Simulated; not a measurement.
**NaCaAlSi₂O₇: ¹⁷O NMR of the central transition**

Cell: a computed structure from the Materials Project (it need not be an observed phase).

Space group Cmm2 (No. 35); a = 10.8863, b = 10.9174, c = 5.1082 Å.

| site | Wyckoff | site symmetry | x | y | z |
| --- | --- | --- | --- | --- | --- |
| Na | 4d | .m. | 0.3414 | 0.0000 | 0.5149 |
| Ca | 4e | m.. | 0.5000 | 0.3355 | 0.4873 |
| Al | 4c | ..2 | 0.2500 | 0.2500 | 0.0008 |
| Si7 | 4d | .m. | 0.1417 | 0.0000 | 0.9540 |
| Si8 | 4e | m.. | 0.5000 | 0.1428 | 0.0455 |
| O11 | 4d | .m. | 0.1348 | 0.0000 | 0.2675 |
| O12 | 4e | m.. | 0.5000 | 0.1536 | 0.7327 |
| O15 | 2b | mm2 | 0.5000 | 0.0000 | 0.1569 |
| O16 | 2a | mm2 | 0.0000 | 0.0000 | 0.8178 |
| O17 | 8f | 1 | 0.6195 | 0.7912 | 0.1911 |
| O18 | 8f | 1 | 0.7965 | 0.1215 | 0.8139 |

One atom of each set is listed; the run and its k-mesh use a cell of 24 atoms with edges of 7.71, 7.71, 5.11 Å.

Computed with an electronic-structure code: DFT, PBE, plane waves and PAW, scalar-relativistic, 420 eV cutoff, Γ-centred 3×3×4 k-points, Fermi–Dirac smearing 0.02 eV.

¹⁷O has I = 5/2 and Q = -25.58 mb (Pyykkö 2018); at 16.4 T its Larmor frequency is ν₀ = 94.7 MHz. Only the quadrupole interaction is simulated: positions count from each site's isotropic chemical shift, and J coupling is left out, as are shift anisotropy and dipolar coupling, which fast spinning averages.

Task: What does the ¹⁷O spectrum (fast magic-angle spinning) show for each site?

Result: 

```tsv
site	first shell	C_Q (MHz)	η	P_Q (MHz)	δ_QIS (ppm)	breadth (kHz)
O11	1 Si at 1.60 Å; also 2 Ca at 2.58 Å, 1 Na at 2.58 Å, 2 Al at 3.30 Å	-2.81	0.14	2.82	-5.31	1.12
O12	1 Si at 1.60 Å; also 1 Ca at 2.35 Å, 2 Na at 2.65 Å, 2 Al at 3.22 Å	-2.67	0.15	2.68	-4.82	1.02
O15	2 Si at 1.66 Å, angle 140°; also 2 Na at 2.52 Å	-4.96	0.24	5.01	-16.8	3.62
O16	2 Si at 1.69 Å, angle 131°; also 2 Ca at 2.46 Å	-4.02	0.50	4.19	-11.7	2.58
O17	1 Si at 1.66 Å, 1 Al at 1.78 Å, angle 119°; also 1 Ca at 2.43 Å, 1 Na at 2.85 Å	-3.38	0.59	3.57	-8.55	1.87
O18	1 Si at 1.65 Å, 1 Al at 1.77 Å, angle 121°; also 1 Na at 2.52 Å, 1 Ca at 2.81 Å	-3.45	0.49	3.59	-8.61	1.89
```

δ_QIS = −(ν_Q²/30ν₀²)[I(I+1) − 3/4](1 + η²/3) × 10⁶ ppm with ν_Q = 3|C_Q|/[2I(2I−1)]; it falls as 1/B₀² in ppm, and the breadth as 1/B₀ in kHz.

At O11 and O12 V_zz points along its bond to Si (within 7°) in each case. At O15 and O16 V_zz runs parallel to the line that joins its two neighbours (within 1°) in each case.

The largest force is 0.3 eV/Å, so the atoms aren't at the calculated equilibrium and relaxing them would move these values.

The run behind this (24 atoms in its input) took 60 s on one thread of Arm Neoverse V2. The command was `dft run input.yaml --threads 1 --pin off --max-ram 2560MiB --backend cpu --events-out ev --progress --plain --runs-dir out`. The host was shared, and the program was a development build.
